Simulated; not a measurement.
The system is MgBr2.

```xyz
3
Lattice="3.8100 0.0000 0.0000 -1.9050 3.2996 0.0000 0.0000 0.0000 6.2600" Properties=species:S:1:pos:R:3 pbc="T T T"
Br    1.9050    1.0999    4.6950
Br    0.0000    2.1997    1.5650
Mg    0.0000    0.0000    0.0000
```

| Property | Result |
| --- | --- |
| Program | unnamed code |
| Task | relaxation of cell and atoms |
| Functional | PBEsol |
| Potentials or basis | all-electron LAPW, scalar-relativistic |
| Basis error allowed | 0.002 eV/atom |
| k mesh | 8 × 8 × 5 |
| Occupations | fermi-dirac, width 0.05 eV |
| Spin | no spin polarisation |

At the start: volume 26.23 Å³/atom.

Q: Where does the relaxation end?

A: Over 8 steps the energy falls by 11.0 meV/atom and the volume is 27.81 Å³/atom (+6.0 %); space group P-3m1 (No. 164, to 0.05 Å).

Step by step:
```tsv
step	energy change (eV)	largest force (eV/Å)	volume (Å³)
1	0.0000	0.4023	78.70
2	-0.0283	0.0471	80.84
3	-0.0308	0.0006	80.94
4	-0.0326	0.0160	81.58
5	-0.0331	0.0061	82.26
6	-0.0334	0.0015	83.03
7	-0.0332	0.0002	83.44
8	-0.0331	0.0002	83.44
```

Final structure:
```
CELL_PARAMETERS angstrom
3.81872 0.00000 0.00000
-1.90936 3.30711 0.00000
0.00000 0.00000 6.60681
ATOMIC_POSITIONS crystal
Br 0.66667 0.33333 0.77253
Br 0.33333 0.66667 0.22747
Mg 0.00000 0.00000 0.00000
```

Caveat: this functional lacks dispersion, which binds the layers, so the pressure and a relaxed spacing across them are unreliable.

The PBEsol cell relaxation behind this (3 atoms in its input) took 74 s of wall time on 2 threads of Intel Xeon at 2.5 GHz (Skylake/Cascade Lake), with a peak memory of 0.39 GiB. The command was `dft run input.yaml --threads 2 --pin off --max-ram 8192MiB --backend cpu --events-out ev --progress --plain --runs-dir out`. The host was shared, and the program was a development build.
